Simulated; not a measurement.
PdRh under changes of volume

One of the cells (14.811 Å³/atom); the others are scaled copies at fixed shape and fractional positions:

```
Pd Rh
1.0
     1.37921    0.79629    4.49525
    -1.37921    0.79629    4.49525
     0.00000   -1.59258    4.49525
Pd Rh
1 1
Direct
  0.00000 0.00000 0.00000
  0.50000 0.50000 0.50000
```

The cell comes from a database or a generator and needn't be the stable form of this composition.

```yaml
Program: an electronic-structure code
Functional: PBEsol
Potentials_or_basis: all-electron LAPW, scalar-relativistic
Cutoff: 285 eV (chosen from the basis error)
Basis_error_allowed: 0.0005 eV/atom
k_mesh: 11 × 11 × 11
Occupations: fermi-dirac, width 0.05 eV
Spin: no spin polarisation
```

```csv
volume (Å³/atom),energy over the lowest point (meV/atom),pressure (GPa)
13.922,0.00,1.8
14.218,1.73,-3.3
14.515,12.32,-7.8
14.811,30.65,-11.7
15.107,55.77,-15.2
15.403,86.78,-18.1
15.699,?,?
```

**Question.** What does the run at 15.699 Å³/atom give?

**Answer.** Energy over the lowest point 122.94 meV/atom; pressure -20.7 GPa.

Worked out: A Birch-Murnaghan fit of order 3 (a polynomial in V^(-2/3)) to the other rows has its minimum at 14.02 Å³/atom with B0 = V·E''(V) = 248 GPa and B' = 5.3 at fixed shape and positions, which overstates the stiffness. It gives 122.98 meV/atom at 15.699 Å³/atom, against the run's 122.94, and -dE/dV = -20.9 GPa, against -20.7.

Energies are extrapolated to zero smearing.

Run times: 7 timed runs behind this (PBEsol single point; inputs of 2 atoms) took 45 to 53 s of wall time each (median 49 s), on one thread of AMD EPYC 7R43 (Zen 3). Launch command: `dft run input.yaml --threads 1 --pin off --max-ram 3072MiB --backend cpu --events-out ev --progress --plain --runs-dir out`. The hosts were shared, and the program was a development build.
